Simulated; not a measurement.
Runs of the program on FeI2. Symmetry: P-3m1, No. 164, trigonal system. Conventional cell: a = 4.040 Å, b = 4.040 Å, c = 6.750 Å, α = 90.00°, β = 90.00°, γ = 120.00°. I (site symmetry 3m) has 3 Fe at 2.88 Å as nearest neighbours. Around Fe (site symmetry -3m) lie 6 I at 2.88 Å.

```tsv
task	level	potentials or basis	cell	cutoff (eV)	points for each segment of the path	pressure (GPa)	moment (μB)	relaxed volume (Å³/atom)
band structure	revPBE	built-in PAW	as given	420	14	(a)	4.00	-
relaxation of cell and atoms	PBEsol+D4	built-in PAW	relaxed	420	-	0.0	3.99	(b)
relaxation of cell and atoms	PBE+D3(BJ)	built-in PAW	relaxed	420	-	0.0	4.00	30.30
relaxation of cell and atoms	rPW86-PBE	built-in PAW	relaxed	420	-	0.0	4.00	36.52
```

Alike in all rows: spin collinear, ferromagnetic start; k mesh 8 × 8 × 4; smearing fermi-dirac 0.05 eV.

Question: Estimate the missing entries.

Answer: (a) 0.3; (b) 28.06.

Caveats: the PAW data sets come from PBE, with cores solved anew for the run's functional, which leaves a small shift of forces and pressure (some runs); the plane-wave basis is chosen anew once the cell has moved, so the energies of steps on either side of that aren't comparable (some runs); this functional lacks dispersion, which binds the layers, so the pressure and a relaxed spacing across them are unreliable (some runs); the volume moved by -12 % from the deposited cell, more than functionals usually miss (some runs).

Wall time of the runs with 3 atoms in the input: PBEsol+D4 cell relaxation, 38 s; PBE+D3(BJ) cell relaxation, 64 s; rPW86-PBE cell relaxation, 76 s; revPBE band structure, 91 s. They ran on 2 threads of Arm Neoverse V2. The times give a sense of scale, and aren't a controlled comparison. The hosts were shared with other jobs. The program was a development build.
